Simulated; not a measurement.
InCo3N: do energies and stresses tell the same story?

These are results of DFT PBE, scalar-relativistic, plane waves, PAW, not measurements.

Plane waves to 420 eV, a k mesh through Γ of 10×10×10 on the computed 5-atom cell and Gaussian smearing (0.10 eV); collinear spin from starting moments 0 1.01 1.01 1.01 0.12 μB.

Relaxed cell: Pm-3m, a = 3.849 Å, b = 3.849 Å, c = 3.849 Å, α = 90.00°, β = 90.00°, γ = 90.00°, 5 atoms in the primitive cell. Whether it is the stable form of this composition wasn't checked.

Energies at zero smearing and pressures from the stress tensor, at volumes with shape and atoms relaxed:
```
V (Å³/atom) E − E(first) (meV/atom) P (GPa)
     10.033                     0.00    33.77
     10.375                   -60.45    23.12
     10.717                  -100.07    14.10
     11.059                  -121.94     6.46
     11.401                  -128.65     0.00
     11.743                  -122.71    -5.42
     12.085                  -106.17   -10.00
     12.541                   -70.32   -15.01
```

**Question.** Check P = −dE/dV between neighbouring volumes, and get the bulk modulus from the pressures alone.

**Answer.** With 1 eV/Å³ = 160.2 GPa:
```json
{"middle V (Å³/atom)": "10.204", "−ΔE/ΔV (GPa)": "28.316", "mean P (GPa)": "28.444"}
{"middle V (Å³/atom)": "10.546", "−ΔE/ΔV (GPa)": "18.560", "mean P (GPa)": "18.611"}
{"middle V (Å³/atom)": "10.888", "−ΔE/ΔV (GPa)": "10.242", "mean P (GPa)": "10.281"}
{"middle V (Å³/atom)": "11.230", "−ΔE/ΔV (GPa)": "3.144", "mean P (GPa)": "3.230"}
{"middle V (Å³/atom)": "11.572", "−ΔE/ΔV (GPa)": "-2.780", "mean P (GPa)": "-2.710"}
{"middle V (Å³/atom)": "11.914", "−ΔE/ΔV (GPa)": "-7.751", "mean P (GPa)": "-7.712"}
{"middle V (Å³/atom)": "12.313", "−ΔE/ΔV (GPa)": "-12.596", "mean P (GPa)": "-12.506"}
```

The two differ by 0.13 GPa at most. The mean of two end pressures misses the average over a step by about ΔV² P″/12, up to 0.14 GPa here; with that taken off 0.08 GPa remains. The stress is the derivative of the free energy, not of the energy at zero smearing, and with free energies 0.02 GPa remains. The largest site moment goes from 0.72 to 1.01 μB along the series, which bends P(V). Around V = 11.401 Å³/atom, the two neighbours give B = −V ΔP/ΔV = 11.401 × 11.88 / 0.684 = 198.0 GPa, against B0 = 196.9 GPa from the Birch–Murnaghan fit of the energies.

Moments started parallel, and an antiferromagnetic order may lie lower.

Only this magnetic start was tried.

Run times: 9 of the runs behind this (inputs of 5 atoms) took 25 to 80 s of wall time each (median 30 s), on one thread of Intel Xeon 6975P-C (Granite Rapids), where recorded. Of these: PBE single point (7 runs), 25 to 33 s each; PBE cell relaxation, 80 s. Launch command of the longest: `dft run input.yaml --threads 1 --pin off --max-ram 2560MiB --backend cpu --events-out ev --progress --plain --runs-dir out`. The times give a sense of scale, and aren't a controlled comparison. Some hosts were shared with other jobs. The program was a development build.
